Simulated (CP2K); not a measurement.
# Te2W in CP2K: the effect of dispersion

The system is Te2W.

```
W Te
1.0
     3.49600    0.00000    0.00000
     0.00000    6.28200    0.00000
     0.00000    0.00000   14.07000
W Te
4 8
Direct
  0.00000 0.90050 0.50000
  0.50000 0.09950 0.00000
  0.50000 0.54140 0.51490
  0.00000 0.45860 0.01490
  0.50000 0.80020 0.36000
  0.00000 0.19980 0.86000
  0.00000 0.85170 0.11070
  0.50000 0.14830 0.61070
  0.50000 0.35590 0.15510
  0.00000 0.64410 0.65510
  0.00000 0.29410 0.40350
  0.50000 0.70590 0.90350
```

Alike in all runs:

* Program: CP2K 2026.2
* Task: single point
* Functional: PBE
* Potentials or basis: POTENTIAL_UZH W GTH-PBE-q14, Te GTH-PBE-q6; DZVP-MOLOPT-PBE-GTH basis
* Density cutoff: 6123 eV
* k mesh: 6 × 4 × 2
* Occupations: fermi-dirac, width 0.05 eV
* Spin: no spin polarisation

| dispersion | pressure (GPa) |
| --- | --- |
| none | 4.3 |
| D3 | 2.1 |
| D3(BJ) | 1.0 |
| D4 | 1.0 |
| rVV10 | ? |
| D3(BJ)+ATM | 1.5 |

**Question.** What does the run with dispersion rVV10 give?

**Answer.** Pressure 3.5 GPa.

Caveats: the basis of atomic orbitals isn't converged, which shifts pressures, moduli and gaps; this functional lacks dispersion, which binds the layers, so the pressure and a relaxed spacing across them are unreliable (some runs).

Cost: 5 timed runs behind this (inputs of 12 atoms) took 85 s to 1.8 min of wall time each (median 86 s), on one thread of Arm Neoverse V2. For example: PBE single point, 85 s; PBE+D3 single point, 85 s; PBE+D4 single point, 86 s. Launch command: `OMP_NUM_THREADS=1 cp2k.psmp -i te2w_scf.inp -o te2w_scf.out`. This isn't a like-for-like benchmark. The hosts were shared, so the times are rough.
